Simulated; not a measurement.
## CaC2: relaxation of cell and atoms with PBEsol

The system is CaC2.

```
Ca C
1.0
    -1.93430    1.93430    3.20211
     1.93430   -1.93430    3.20211
     1.93430    1.93430   -3.20211
Ca C
1 2
Cartesian
  0.0000 0.0000 0.0000
  0.0000 0.0000 2.5752
  0.0000 0.0000 3.8290
```

The cell comes from a database or a generator and needn't be the stable form of this composition.

```
Program               : unnamed code
Task                  : relaxation of cell and atoms
Functional            : PBEsol
Potentials or basis   : built-in PAW
Cutoff                : 420 eV (not typed: the program's choice for these potentials)
k mesh                : 10 × 10 × 10
Occupations           : fermi-dirac, width 0.05 eV
Spin                  : no spin polarisation
Target pressure       : 10 GPa
Target pressure (GPa) : 10
```

```json
{"Relaxed volume": "13.55 Å³/atom", "Relaxed cell": "a = 4.014 Å, b = 4.014 Å, c = 4.014 Å, α = 126.27°, β = 126.27°, γ = 79.45°", "Space group after relaxing (to 0.05 Å)": "I4/mmm (No. 139)", "Energy change on relaxing (the enthalpy is what falls)": "+47.5 meV/atom", "Ionic steps": "8", "Pressure after relaxing": "10.0 GPa", "Band gap on the k mesh": "0.45 eV, indirect (least direct gap 1.78 eV)"}
```

The path:
| step | energy change (eV) | largest force (eV/Å) | volume (Å³) |
| --- | --- | --- | --- |
| 1 | 0.0000 | 0.5869 | 47.92 |
| 2 | 0.0926 | 0.1383 | 41.57 |
| 3 | 0.1430 | 0.0529 | 40.56 |
| 4 | 0.1317 | 0.0098 | 40.74 |
| 5 | 0.1322 | 0.0014 | 40.73 |
| 6 | 0.1372 | 0.0043 | 40.73 |
| 7 | 0.1424 | 0.0009 | 40.65 |
| 8 | 0.1425 | 0.0007 | 40.65 |

Final structure:
```cif
data_structure
_symmetry_space_group_name_H-M 'P 1'
_symmetry_Int_Tables_number 1
_cell_length_a 4.0144
_cell_length_b 4.0144
_cell_length_c 4.0144
_cell_angle_alpha 126.266
_cell_angle_beta 126.266
_cell_angle_gamma 79.452
_cell_volume 40.65
loop_
_atom_site_label
_atom_site_type_symbol
_atom_site_fract_x
_atom_site_fract_y
_atom_site_fract_z
_atom_site_occupancy
Ca1 Ca 0.00000 0.00000 0.00000 1
C1 C 0.39846 0.39846 0.00000 1
C2 C 0.60154 0.60154 0.00000 1
```

Levels at points of the mesh, in eV from the valence-band top:
| k point | band 7 | band 8 | band 9 | band 10 | band 11 | band 12 |
| --- | --- | --- | --- | --- | --- | --- |
| (0.00, 0.00, 0.00) | -2.22 | -1.05 | -1.05 | 2.80 | 2.80 | 4.19 |
| (0.00, 0.00, -0.50) | -3.10 | -1.75 | -1.33 | 0.45 | 5.61 | 7.20 |
| (0.00, -0.50, 0.00) | -2.76 | -2.23 | -1.07 | 4.72 | 5.79 | 6.53 |
| (-0.50, -0.50, -0.50) | -1.79 | -1.79 | -0.02 | 2.91 | 6.78 | 6.82 |

Wall time 5 s on 2 threads of AMD EPYC 9R45 96-Core Processor (Zen 5), with other jobs on the host, peak memory 0.44 GiB.

Caveat: the volume moved by over 15 %; the plane-wave basis is chosen anew once the cell has moved, so the energies of steps on either side of that aren't comparable; the PAW data sets come from PBE, with cores solved anew for the run's functional, which leaves a small shift of forces and pressure. A k mesh can miss the band edges.
